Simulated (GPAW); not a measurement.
TaTi in GPAW: the effect of strain uniaxial z

TaTi:

```
Ta Ti
1.0
     1.63288   -2.29749    0.00000
     1.63288    2.29749    0.00000
     0.00000    0.00000    4.49676
Ta Ti
1 1
Direct
  0.00000 0.00000 0.00000
  0.50000 0.50000 0.50000
```

The cell comes from a database or a generator and needn't be the stable form of this composition.

Alike in all runs:

```yaml
Program: GPAW 26.7.0
Task: single point
Functional: PBEsol
Potentials_or_basis: PAW data sets generated in the run's folder for this functional
Cutoff: 600 eV
Basis: pw
k_mesh: 9 × 9 × 5
Occupations: fermi-dirac, width 0.05 eV
Spin: no spin polarisation
Maxiter: 150
```

```tsv
strain uniaxial z	pressure (GPa)
-0.04	1.2
-0.02	-2.0
-0.01	-3.5
0	-5.0
0.01	-6.3
0.02	-7.5
0.04	?
```

Task: What does the run with strain uniaxial z 0.04 give?

Result: Pressure -9.7 GPa.

Worked out: A parabola through the other rows of the pressure, of slope -104 GPa per unit of strain uniaxial z there, extrapolates to -9.8 GPa, against the run's -9.7.

Caveats: the density grid can change from cell to cell, which puts small steps into energies and stress.

Timing: 7 timed runs behind this (PBEsol single point; inputs of 2 atoms) took 44 to 49 s of wall time each (median 47 s), on one thread of Arm Neoverse V1. The hosts were shared with other jobs, which can slow a run.
